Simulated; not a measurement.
# NbSb₂

Method: r²SCAN, scalar-relativistic; no spin polarisation; PAW, 500 eV, 8×8×4 k-mesh, Gaussian smearing of 0.05 eV. The datasets are the program's generated set soft_2.

```
Nb Sb
1.0
     5.14088   -1.83971   -0.00989
     5.14088    1.83971   -0.00989
    -4.20114    0.00000    7.27522
Nb Sb
2 4
Direct
  0.15184 0.15184 0.19068
  0.84816 0.84816 0.80932
  0.40459 0.40459 0.10932
  0.59541 0.59541 0.89068
  0.85107 0.85107 0.46432
  0.14893 0.14893 0.53568
```

The chain of runs began from a measured cell (COD), expanded in volume.

Cell and atoms are those of this level's equilibrium.

The cell has space group C2/m (read at 0.01 Å). In it the stress is 0.00, 0.00, 0.00, 0.00, 0.00, 0.00 GPa and the largest force component 0.000 eV/Å. Each change below starts from this cell, without further relaxation. Stress is in GPa, positive in compression, in the order xx, yy, zz, yz, xz, xy; energies are counted from the cell above and are free energies with the smearing's entropy, which match forces and stress in a metal.

Task: What happens when atom 2 (Nb) is moved by 0.20 Å along x?

Result: The energy changes by 247.7 meV per cell, and the force on it along the shift is -2.503 eV/Å (−F/u = 12.52 eV/Å²). Stress: 1.69, 0.53, 0.69, 0.00, 0.26, 0.00.
| atom | Fx (eV/Å) | Fy | Fz |
| --- | --- | --- | --- |
| Nb1 | 0.246 | 0.000 | 0.078 |
| Nb2 | -2.503 | 0.000 | -0.006 |
| Sb3 | 0.347 | 0.000 | -0.232 |
| Sb4 | 1.300 | 0.000 | 0.215 |
| Sb5 | 0.180 | 0.000 | -0.254 |
| Sb6 | 0.430 | 0.000 | 0.198 |
In a harmonic crystal the energy would rise by −½F·u = ½ × 12.52 × 0.20² eV = 250.3 meV, which matches.

Task: What stress follows from an engineering strain of 2 % in yy, atoms carried along?

Result: -0.99, -3.26, -1.43, 0.00, -0.28, 0.00 GPa; the energy changes by 28.5 meV per cell.
```
atom  Fx (eV/Å)     Fy      Fz
 Nb1     -0.004  0.000  -0.052
 Nb2      0.004  0.000   0.052
 Sb3      0.069  0.000  -0.057
 Sb4     -0.069  0.000   0.057
 Sb5     -0.102  0.000  -0.069
 Sb6      0.102  0.000   0.069
```
The change of the stress over the strain gives a clamped-atom stiffness of about 163 GPa for this component, a secant value that lies under the elastic constant in tension and over it in compression, by several per cent for each per cent of strain.
In a harmonic crystal the energy would rise by V(½Cε² − σ₀ε), with σ₀ the stress of the unstrained cell, = 27.9 meV, which matches.

Task: All atoms and the cell are disturbed at random:
```xyz
6
Lattice="5.1450 -1.8410 -0.0162 5.1390 1.8245 -0.0360 -4.2249 -0.0324 7.3323" Properties=species:S:1:pos:R:3 pbc="T T T"
Nb    0.8417   -0.0660    1.2919
Nb    5.1292    0.1359    5.9527
Sb    4.0777   -0.0264    0.6985
Sb    2.2114   -0.1665    6.4521
Sb    6.8295   -0.0377    3.3502
Sb   -0.9122    0.0138    4.0947
```
Give the energy change, the stress and the forces.

Result: 1833.0 meV per cell; stress 8.97, 6.73, 4.75, 2.02, 1.50, 1.76 GPa.
```
atom  Fx (eV/Å)      Fy      Fz
 Nb1      1.400   0.647   1.708
 Nb2      1.016  -3.038  -2.129
 Sb3     -3.878   0.784   2.491
 Sb4      1.783   1.121  -0.687
 Sb5     -1.938  -0.031  -0.306
 Sb6      1.616   0.516  -1.077
```

For elements this heavy, spin–orbit coupling would shift levels and gaps; it isn't included here.

Shifting Nb2 along x meets a stiff restoring force, and more than half of the reaction falls on Sb4, whose periodic images flank Nb2 on both sides along this direction. The short Nb–Nb contact lies closer to z, so this shift mainly tests the Nb–Sb framework and says little about the metal–metal bond.

The shift also produces a yy stress of 0.53 GPa, although stretching along y puts only 0.004 eV/Å on Nb2 along x. Linear coupling between the two is therefore far too weak to explain that stress, which must be mostly anharmonic: shortened bonds stiffen faster than lengthened ones soften. The same effect probably contributes to the compressive normal stresses of the randomly disturbed cell, whose volume is hardly changed.

Under the yy strain the larger forces fall on Sb, so internal relaxation would proceed chiefly through the Sb sublattice and lower the stiffness below 163 GPa. The accompanying tensile xx and zz stresses show that the crystal would tend to contract sideways if free to do so.

Timing: 4 timed runs behind this (r2SCAN single point; inputs of 6 atoms) took 8.5 to 46 s of wall time each, on 4 threads of Intel Xeon 6975P-C (Granite Rapids). Launch command: `dft run input.yaml --threads 4 --pin off --max-ram 7168MiB --backend cpu --events-out ev --progress --plain --runs-dir out`. The hosts were shared with other jobs. The program was a development build.
